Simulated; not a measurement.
A run of the program is set up as follows.

input.yaml

```yaml
crystal:
  lattice:
    - [0.0, 3.905081252, 3.905081252]
    - [3.905081252, 0.0, 3.905081252]
    - [3.905081252, 3.905081252, 0.0]
  atoms:
    - { symbol: Cs, position: [0.0, 0.0, 0.0] }
    - { symbol: I, position: [0.5, 0.5, 0.5] }
hamiltonian:
  xc: rpbe
  pseudopotentials: { kind: paw }
  dispersion: d4
kpoints:
  mp_grid: { grid: [6, 6, 6] }
scf:
  occupations: { method: fermi_dirac, width: 0.05 }
output:
  forces: true
  stress: true
  eigenvalues: true
relax:
  f_tol: 0.01
  max_steps: 40
  cell: { stress_tol: 0.05 }
```

Potentials or basis: built-in PAW.

Command:

```bash
$ dft run input.yaml --threads 2 --pin off --max-ram 5632MiB --backend cpu --events-out ev --progress --plain --runs-dir out
```

Q: What does it give for the relaxed volume?

A: 61.90 Å³/atom.

Q: Estimate the band gap on the k mesh.

A: 4.12 eV, direct.

Q: Predict the relaxed cell.

A: a = 5.594 Å, b = 5.594 Å, c = 5.594 Å, α = 60.00°, β = 60.00°, γ = 60.00°.

Q: Predict the space group after relaxing (to 0.05 Å).

A: Fm-3m (No. 225).

The path:
```tsv
step	energy change (eV)	largest force (eV/Å)	volume (Å³)
1	0.0000	0.0000	119.10
2	-0.0026	0.0000	120.57
3	-0.0049	0.0000	123.81
4	-0.0050	0.0000	123.81
```

Caveat: the plane-wave basis is chosen anew once the cell has moved, so the energies of steps on either side of that aren't comparable; spin-orbit coupling is left out, which moves the levels of the heavy elements; the PAW data sets come from PBE, with cores solved anew for the run's functional, which leaves a small shift of forces and pressure. A k mesh can miss the band edges.

Cost: the RPBE+D4 cell relaxation behind this (2 atoms in its input) took 5.3 s of wall time on 2 threads of Arm Neoverse V2, with a peak memory of 0.4 GiB. The host was shared, and the program was a development build.
